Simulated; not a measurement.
# TiRh: the cost of one run

Method: DFT, PBE, all-electron LAPW, scalar-relativistic.

## Step 1: The structure to begin with

The structure is cubic, space group Pm-3m (No. 221). The conventional cell has a = 3.115 Å, b = 3.115 Å, c = 3.115 Å, α = 90.00°, β = 90.00°, γ = 90.00°. Ti (site symmetry m-3m) has 8 Rh at 2.70 Å as nearest neighbours. Rh (site symmetry m-3m) is surrounded by 8 Ti at 2.70 Å.

As a file:

```
CELL_PARAMETERS angstrom
3.11520 0.00000 0.00000
0.00000 3.11520 0.00000
0.00000 0.00000 3.11520
ATOMIC_POSITIONS crystal
Ti 0.50000 0.50000 0.50000
Rh 0.00000 0.00000 0.00000
```

Atoms are numbered in the order of the input: Ti1, Rh2.

## Step 2: Free moments, LAPW

The input, input.yaml:

```yaml
crystal:
  lattice:
    - [3.115202, 0.0, 0.0]
    - [0.0, 3.115202, 0.0]
    - [0.0, 0.0, 3.115202]
  atoms:
    - { symbol: Ti, position: [0.5, 0.5, 0.5], spin: 1.0 }
    - { symbol: Rh, position: [0.0, 0.0, 0.0], spin: 1.0 }
magnetization:
  spin_polarized: true
kpoints:
  mp_grid: { grid: [12, 12, 12] }
scf:
  occupations: { method: fermi_dirac, width: 0.05 }
  lower_state_search: "off"
hamiltonian:
  xc: pbe
  pseudopotentials: { kind: all_electron, lapw: { basis_error: 0.0005 } }
output:
  forces: true
  stress: true
  eigenvalues: false
  populations: true
  dos: { projected: true, de: 0.1, e_range: [-8, 5] }
```

Launch:

```
> dft run input.yaml --threads 1 --pin off --max-ram 3072MiB --backend cpu --events-out ev --progress --plain --runs-dir out
```

Q: Estimate wall time and peak memory on 1 thread of Arm Neoverse V2, shared host.

About 82 s, with a peak of 0.63 GiB.
